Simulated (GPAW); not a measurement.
# W (Fm-3m) in GPAW: settings compared

The runs below take W through band structure, equation of state, with PBEsol, LDA.

Program: GPAW 26.7.0. These are calculated values, not measurements. Logs are shortened: lines on timing, memory, paths and dates and some standing lists are left out, and cuts for length are marked. The log counts tension as positive stress, the text compression.

## Step 1: Starting point

The structure is cubic, space group Fm-3m (No. 225). The conventional cell has a = 4.060 Å, b = 4.060 Å, c = 4.060 Å, α = 90.00°, β = 90.00°, γ = 90.00°. W (site symmetry m-3m) is surrounded by 12 W at 2.87 Å.

This isn't the form of W at room conditions, which is bcc.

## Step 2: Band structure, PBEsol

run.py reads:

```python
from ase import Atoms
from ase.dft.bandgap import bandgap
from ase.io import write
from ase.units import GPa
from gpaw import GPAW, PW, setup_paths

setup_paths.insert(0, '.')

atoms = Atoms(['W'],
              cell=[[0.0, 2.03, 2.03],
                    [2.03, 0.0, 2.03],
                    [2.03, 2.03, 0.0]],
              scaled_positions=[[0.0, 0.0, 0.0]],
              pbc=True)

calc = GPAW(mode=PW(600),
            xc='PBEsol',
            kpts={'size': (11, 11, 11), 'gamma': True},
            occupations={'name': 'fermi-dirac', 'width': 0.05},
            nbands=16,
            convergence={'density': 1e-05, 'energy': 1e-05},
            maxiter=150,
            txt='gpaw.txt')
atoms.calc = calc
energy = atoms.get_potential_energy()
forces = atoms.get_forces()
stress = atoms.get_stress()
calc.write('gs.gpw')
write('result.traj', atoms)
print(f'Energy: {energy:.6f} eV')
print('Forces (eV/A):')
print(forces.round(4))
print('Stress (GPa):', (stress / GPa).round(3))
print('Fermi level:', round(calc.get_fermi_level(), 4), 'eV')
print(f'Gap: {bandgap(calc)[0]:.4f} eV, direct: {bandgap(calc, direct=True)[0]:.4f} eV')

path = atoms.cell.bandpath('GXWKGLUWLK,UX', npoints=100, eps=1e-4)
bs_calc = calc.fixed_density(kpts=path, symmetry='off', nbands=24,
                             convergence={'bands': 'CBM+6.0', 'eigenstates': 1e-6}, txt='bands.txt')
bs = bs_calc.band_structure()
bs.write('bs.json')
print(f'Gap on the path: {bandgap(bs_calc)[0]:.4f} eV')
```

Potentials or basis: PAW data sets generated in the run's folder for this functional, pw.

Started as:

```sh
gpaw-setup -f PBEsol W
OMP_NUM_THREADS=1 python run.py
```

gpaw.txt:

```text
__  _  _
 | _ |_)|_||  |
 |__||  | ||/\| - 26.7.0

Input parameters:
  mode=PW(ecut=600.0),
  convergence={'density': 1e-05, 'energy': 1e-05},
  kpts=MonkhorstPack(size=(11, 11, 11), gamma=True),
  maxiter=150,
  nbands=16,
  occupations=Occupations(name='fermi-dirac', width=0.05),
  xc=XC(name='PBEsol')

Diagonalizing LCAO Hamiltonian
Converting LCAO to pw mode

       W

Atoms  # Å, Bohr magnetons
|   | symbol |        x |        y |        z |    initial magnetic moments |
|---|--------|----------|----------|----------|-----------------------------|
| 0 |      W | 0.000000 | 0.000000 | 0.000000 | ( 0.0000,  0.0000,  0.0000) |

Unit cell  # Å
| periodic |        x |        y |        z |  lengths |    angles |
|----------|----------|----------|----------|----------|-----------|
|      yes | 0.000000 | 2.030000 | 2.030000 | 2.870854 | 60.000000 |
|      yes | 2.030000 | 0.000000 | 2.030000 | 2.870854 | 60.000000 |
|      yes | 2.030000 | 2.030000 | 0.000000 | 2.870854 | 60.000000 |

Number of symmetries: 48
Symmetry operations  # r_c * U_cc + t_c -> r_c
|    | kind |            matrix            |
|----|------|------------------------------|
|  0 |  σ   |  1, 0, 0,  1, 0,-1,  1,-1, 0 |
|  1 |  C2  |  1, 0, 0,  1,-1, 0,  1, 0,-1 |
|  2 |  E   |  1, 0, 0,  0, 1, 0,  0, 0, 1 |
|  3 |  σ   |  1, 0, 0,  0, 0, 1,  0, 1, 0 |
|  4 |  C4  |  1, 0,-1,  1, 0, 0,  1,-1, 0 |
|  5 |  S6  |  1, 0,-1,  1,-1, 0,  1, 0, 0 |
|  6 |  σ   |  1, 0,-1,  0, 1,-1,  0, 0,-1 |
|  7 |  C3  |  1, 0,-1,  0, 0,-1,  0, 1,-1 |
|  8 |  S6  |  1,-1, 0,  1, 0, 0,  1, 0,-1 |
|  9 |  C4  |  1,-1, 0,  1, 0,-1,  1, 0, 0 |
| 10 |  C3  |  1,-1, 0,  0,-1, 1,  0,-1, 0 |
| 11 |  σ   |  1,-1, 0,  0,-1, 0,  0,-1, 1 |
| 12 |  σ   |  0, 1, 0,  1, 0, 0,  0, 0, 1 |
| 13 |  C4  |  0, 1, 0,  0, 1,-1, -1, 1, 0 |
| 14 |  C3  |  0, 1, 0,  0, 0, 1,  1, 0, 0 |
| 15 |  S6  |  0, 1, 0, -1, 1, 0,  0, 1,-1 |
| 16 |  C2  |  0, 1,-1,  1, 0,-1,  0, 0,-1 |
| 17 |  σ   |  0, 1,-1,  0, 1, 0, -1, 1, 0 |
| 18 |  S4  |  0, 1,-1,  0, 0,-1,  1, 0,-1 |
| 19 |  C4  |  0, 1,-1, -1, 1, 0,  0, 1, 0 |
| 20 |  C3  |  0, 0, 1,  1, 0, 0,  0, 1, 0 |
| 21 |  σ   |  0, 0, 1,  0, 1, 0,  1, 0, 0 |
| 22 |  S6  |  0, 0, 1,  0,-1, 1, -1, 0, 1 |
| 23 |  C4  |  0, 0, 1, -1, 0, 1,  0,-1, 1 |
| 24 |  S4  |  0, 0,-1,  1, 0,-1,  0, 1,-1 |
| 25 |  C3  |  0, 0,-1,  0, 1,-1,  1, 0,-1 |
| 26 |  C2  |  0, 0,-1,  0,-1, 0, -1, 0, 0 |
| 27 |  S6  |  0, 0,-1, -1, 0, 0,  0,-1, 0 |
| 28 |  S4  |  0,-1, 1,  1,-1, 0,  0,-1, 0 |
| 29 |  C4  |  0,-1, 1,  0, 0, 1, -1, 0, 1 |
| 30 |  C2  |  0,-1, 1,  0,-1, 0,  1,-1, 0 |
| 31 |  σ   |  0,-1, 1, -1, 0, 1,  0, 0, 1 |
| 32 |  C3  |  0,-1, 0,  1,-1, 0,  0,-1, 1 |
| 33 |  S6  |  0,-1, 0,  0, 0,-1, -1, 0, 0 |
| 34 |  S4  |  0,-1, 0,  0,-1, 1,  1,-1, 0 |
| 35 |  C2  |  0,-1, 0, -1, 0, 0,  0, 0,-1 |
| 36 |  C2  | -1, 1, 0,  0, 1, 0,  0, 1,-1 |
| 37 |  S6  | -1, 1, 0,  0, 1,-1,  0, 1, 0 |
| 38 |  S4  | -1, 1, 0, -1, 0, 1, -1, 0, 0 |
| 39 |  C3  | -1, 1, 0, -1, 0, 0, -1, 0, 1 |
| 40 |  S6  | -1, 0, 1,  0, 0, 1,  0,-1, 1 |
| 41 |  C2  | -1, 0, 1,  0,-1, 1,  0, 0, 1 |
| 42 |  C3  | -1, 0, 1, -1, 1, 0, -1, 0, 0 |
| 43 |  S4  | -1, 0, 1, -1, 0, 0, -1, 1, 0 |
| 44 |  C2  | -1, 0, 0,  0, 0,-1,  0,-1, 0 |
| 45 |  i   | -1, 0, 0,  0,-1, 0,  0, 0,-1 |
| 46 |  σ   | -1, 0, 0, -1, 1, 0, -1, 0, 1 |
| 47 |  C2  | -1, 0, 0, -1, 0, 1, -1, 1, 0 |

BZ-sampling:
  Number of BZ points: 1331
  Number of IBZ points: 56

  Monkhorst-Pack size: [11, 11, 11]
  Monkhorst-Pack shift: [0, 0, 0]

K-points  # in reciprocal-cell coordinates
|     |                                coordinates |     weight |
|-----|--------------------------------------------|------------|
|   0 | (  0.00000000,   0.00000000,   0.00000000) | 0.00075131 |
|   1 | (  0.09090909,   0.09090909,   0.00000000) | 0.00450789 |
|   2 | (  0.09090909,   0.09090909,   0.09090909) | 0.00601052 |
|   3 | (  0.18181818,   0.09090909,   0.09090909) | 0.00901578 |
|   4 | (  0.18181818,   0.18181818,   0.00000000) | 0.00450789 |
|   5 | (  0.18181818,   0.18181818,   0.09090909) | 0.01803156 |
|   6 | (  0.18181818,   0.18181818,   0.18181818) | 0.00601052 |
|   7 | (  0.27272727,   0.18181818,   0.09090909) | 0.01803156 |
|   8 | (  0.27272727,   0.18181818,   0.18181818) | 0.01803156 |
|   9 | (  0.27272727,   0.27272727,   0.00000000) | 0.00450789 |
| ... |                                            |            |
|  55 | (  0.45454545,   0.45454545,   0.45454545) | 0.00601052 |

Plane wave coefficients: 568
Cutoff: 600.0 eV

Spin-components: 1 (collinear spins)
Bands:           16
Projectors:      6
Spin-degeneracy: 2
Datatype:        complex128

Parallelization:
  kpt:    1
  domain: 1
  band:   1

Density:
  Valence electrons: 14.0
  Components: 1
  Grid points: [18 18 18]
  Charge: 0.0  # |e|

Potential:
  Grid points: [18 18 18]

species:
  W:
    name:    Tungsten
    Z:       74.0
    valence: 14
    core:    60
    charge:  0.0  # [|e|]
    compensation charges:
      type: gauss
      rc: 0.40  # [Å]
      lmax: 2
    cutoffs:
      filter: 2.36  # [Å]
      core: 3.02  # [Å]
    projectors
    | kind |    occ | energy [eV] | rcut [Å] |
    |------|--------|-------------|----------|
    |   5s |  2.000 |     -78.864 |    1.344 |
    |   6s |  2.000 |      -5.730 |    1.344 |
    |   5p |  6.000 |     -43.252 |    1.355 |
    |   6p |  0.000 |      -1.338 |    1.355 |
    |   5d |  4.000 |      -4.526 |    1.228 |
    |    d |        |      22.686 |    1.228 |

    Using partial waves for W as LCAO basis

Reference energy: -438642.771174  # eV

eigensolver:
  PPCG
  Converge bands: occupied
  niter=2

density mixing:
  MSR1-Mixer
  Pratt-step length: 0.05
  Maximum mixing coefficient: 0.75
  Old densities: 10
  SVD Regularization: 0.005
  Good broyden scale: 1.0
  Trust region scale: 1.0
  Backstep threshold: 4.0
  History deletion threshold: 6.0
  Fourier metric: weight=20.0, sigma=0.015

occupation numbers:
  Fermi-Dirac:
    width: 0.0500  # eV

poisson solver:
  ecut: 4800.0  # eV

xc functional:
  name: PBEsol with 2 nearest neighbor stencil

convergence criteria:
- Maximum integral of absolute [dens]ity change: 1e-05 electrons / valence electron
- Maximum [total energy] change in last 3 cyles: 1e-05 eV / valence electron
- Maximum integral of absolute [eigenst]ate change: 4e-08 eV^2 / valence electron
maximum number of iterations: 150

SCF iterations
|iter     | |      energy | eigst |  dens |
|---------|-|-------------|-------|-------|
|iter:   1| |  -12.145301 | -0.18 |       |
|iter:   2| |  -12.104062 | -3.27 | -1.22 |
|iter:   3| |  -11.902761 | -2.17 | -1.26 |
|iter:   4| |  -11.903749 | -3.83 | -1.99 |
|iter:   5| |  -11.904387 | -4.78 | -2.37 |
|iter:   6| |  -11.904390 | -7.36 | -3.65 |
|iter:   7| |  -11.904390c| -8.16c| -4.09 |
|iter:   8| |  -11.904390c| -9.14c| -5.43c|

Converged in 8 steps
Energy contributions relative to reference atoms: (reference = -438642.771174)

Energy contributions:
  Kinetic:          -0.689973
  Coulomb:          -1.651804
  Zero:             -0.035562
  External:          0.000000
  Xc:               -9.522699
  Entropy:          -0.008703
  Spinorbit:         0.000000
  ----------------------------
  Free energy:     -11.908742
  Extrapolated:    -11.904390

dipole moment: (-15.169723, -15.169723, -15.169723)  # |e|*Ang

Fermi level: 13.072
Eigenvalues  # (at kpt = [0.000, 0.000, 0.000])
| band index |      eig [eV] | occ [0-2] |
|------------|---------------|-----------|
|          0 |       -60.395 |     2.000 |
|          1 |       -24.307 |     2.000 |
|          2 |       -24.307 |     2.000 |
|          3 |       -24.307 |     2.000 |
|          4 |         4.220 |     2.000 |
|          5 |        12.533 |     2.000 |
|          6 |        12.533 |     2.000 |
|          7 |        12.533 |     2.000 |
|          8 |        15.552 |     0.000 |
|          9 |        15.552 |     0.000 |
|         10 |        26.061 |     0.000 |
|         11 |        31.232 |     0.000 |
|         12 |        31.232 |     0.000 |
|         13 |        31.232 |     0.000 |
|         14 |        35.326 |     0.000 |
|         15 |        46.322 |     0.000 |

No gap
No difference between direct/indirect transitions

Forces  # eV/Ang
|       x |       y |       z |
|---------|---------|---------|
| 0.00000 | 0.00000 | 0.00000 |  # W    0

Stress tensor  # eV/Ang^3
|        x |        y |        z |
|----------|----------|----------|
| 0.081520 | 0.000000 | 0.000000 |
| 0.000000 | 0.081520 | 0.000000 |
| 0.000000 | 0.000000 | 0.081520 |

# Writing to gs.gpw (mode='')
```

Run time: 22 s. Hardware: 1 thread of Arm Neoverse V2, shared host; peak memory 0.18 GiB.

What came out:

| Quantity | Value |
| --- | --- |
| Free energy | -11.9087 eV |
| Pressure | -13.1 GPa |
| Band gap along the path | none (metal or under the smearing width) |

Levels at the corners of the path, in eV from the Fermi level:
```csv
point,band 3,band 4,band 5,band 6,band 7,band 8,band 9,band 10
Γ,-37.38,-37.38,-8.85,-0.54,-0.54,-0.54,2.48,2.48
X,-37.77,-37.77,-5.34,-4.38,2.95,4.86,5.62,5.62
W,-38.08,-37.78,-3.64,-1.97,-1.97,1.24,5.63,9.94
K,-38.00,-37.68,-4.23,-3.20,-0.13,2.55,4.54,7.51
Γ,-37.38,-37.38,-8.85,-0.54,-0.54,-0.54,2.48,2.48
L,-37.52,-37.52,-5.47,-0.76,-0.76,0.59,4.90,4.90
U,-38.00,-37.68,-4.23,-3.20,-0.13,2.55,4.54,7.51
W,-38.08,-37.78,-3.64,-1.97,-1.97,1.24,5.63,9.94
L,-37.52,-37.52,-5.47,-0.76,-0.76,0.59,4.90,4.90
K,-38.00,-37.68,-4.23,-3.20,-0.13,2.55,4.54,7.51
U,-38.00,-37.68,-4.23,-3.20,-0.13,2.55,4.54,7.51
X,-37.77,-37.77,-5.34,-4.38,2.95,4.86,5.62,5.62
```

Caveat: spin-orbit coupling is left out, which moves the levels of the heavy elements.

## Step 3: Band structure, LDA

Changes to run.py since step 2:

```diff
@@ -4,5 +4,3 @@
 from ase.units import GPa
-from gpaw import GPAW, PW, setup_paths
-
-setup_paths.insert(0, '.')
+from gpaw import GPAW, PW
 
@@ -16,3 +14,3 @@
 calc = GPAW(mode=PW(600),
-            xc='PBEsol',
+            xc='LDA',
             kpts={'size': (11, 11, 11), 'gamma': True},
```

Potentials or basis: the program's PAW data sets (release 1.2.1) made for this functional, pw.

Started as:

```sh
OMP_NUM_THREADS=1 python run.py
```

Wall time 19 s (1 thread of Arm Neoverse V2, shared host); peak memory 0.18 GiB.

It converged, with:

- Free energy: -12.2633 eV
- Pressure: -18.5 GPa
- Band gap along the path: none (metal or under the smearing width)

Levels at the corners of the path, in eV from the Fermi level:
```csv
point,band 5,band 6,band 7,band 8,band 9,band 10
Γ,-8.78,-0.54,-0.54,-0.54,2.45,2.45
X,-5.30,-4.35,3.05,4.83,5.61,5.61
W,-3.59,-1.93,-1.93,1.24,5.62,9.91
K,-4.20,-3.16,-0.08,2.54,4.53,7.53
Γ,-8.78,-0.54,-0.54,-0.54,2.45,2.45
L,-5.43,-0.76,-0.76,0.71,4.88,4.88
U,-4.20,-3.16,-0.08,2.54,4.53,7.53
W,-3.59,-1.93,-1.93,1.24,5.62,9.91
L,-5.43,-0.76,-0.76,0.71,4.88,4.88
K,-4.20,-3.16,-0.08,2.54,4.53,7.53
U,-4.20,-3.16,-0.08,2.54,4.53,7.53
X,-5.30,-4.35,3.05,4.83,5.61,5.61
```

Caveat: spin-orbit coupling is left out, which moves the levels of the heavy elements.

## Step 4: Equation of state, LDA

run.py reads:

```python
from ase import Atoms
from ase.eos import EquationOfState
from ase.io import Trajectory
from ase.units import GPa
from gpaw import GPAW, PW

atoms = Atoms(['W'],
              cell=[[0.0, 2.03, 2.03],
                    [2.03, 0.0, 2.03],
                    [2.03, 2.03, 0.0]],
              scaled_positions=[[0.0, 0.0, 0.0]],
              pbc=True)

traj = Trajectory('eos.traj', 'w')
volumes, energies = [], []
for x in [0.94, 0.96, 0.98, 1.0, 1.02, 1.04, 1.06]:
    a = atoms.copy()
    a.set_cell(atoms.cell * x**(1 / 3), scale_atoms=True)
    calc = GPAW(mode=PW(600),
                xc='LDA',
                kpts={'size': (11, 11, 11), 'gamma': True},
                occupations={'name': 'fermi-dirac', 'width': 0.05},
                nbands=16,
                convergence={'density': 1e-05, 'energy': 1e-05},
                maxiter=150,
                txt=f'eos-{x:.2f}.txt')
    a.calc = calc
    energies.append(a.get_potential_energy(force_consistent=True))
    volumes.append(a.get_volume())
    p = -a.get_stress()[:3].mean() / GPa
    calc.write(f'eos-{x:.2f}.gpw')
    traj.write(a)
    print(f'{x:.2f} {volumes[-1]:10.4f} A^3 {energies[-1]:14.6f} eV {p:9.3f} GPa', flush=True)

v0, e0, B = EquationOfState(volumes, energies, eos='birchmurnaghan').fit()
print(f'V0 = {v0:.4f} A^3, E0 = {e0:.6f} eV, B0 = {B / GPa:.2f} GPa')
```

Started as:

```sh
OMP_NUM_THREADS=1 python run.py
```

It took 57 s on 1 thread of Arm Neoverse V2, shared host; peak memory 0.19 GiB.

Results (log left out):

```yaml
Equilibrium_volume: "15.67 Å³/atom (rough: see the caveat)"
Bulk_modulus: 326 GPa (rough)
```

Energy against volume, from the lowest point:
```csv
volume (Å³/atom),energy (meV/atom)
15.727,0.00
16.062,9.27
16.396,31.23
16.731,64.56
17.065,108.05
17.400,160.59
17.735,221.18
```

Caveat: the minimum lies near or beyond the end of the volumes run.

## Step 5: The runs side by side

```tsv
task	level	potentials or basis	band path	band points	pressure (GPa)
band structure	PBEsol	PAW data sets generated in the run's folder for this functional, pw	GXWKGLUWLK,UX	100	-13.1
band structure	LDA	the program's PAW data sets (release 1.2.1) made for this functional, pw	GXWKGLUWLK,UX	100	-18.5
equation of state	LDA	the program's PAW data sets (release 1.2.1) made for this functional, pw	-	-	-
```

Alike in all rows: no spin polarisation; cell as given; k mesh 11 × 11 × 11; cutoff (eV) 600; smearing fermi-dirac 0.05 eV.

Caveats: spin-orbit coupling is left out, which moves the levels of the heavy elements (some runs); the minimum lies near or beyond the end of the volumes run (some runs).

Absolute energies hang on the potentials; compare differences alone.
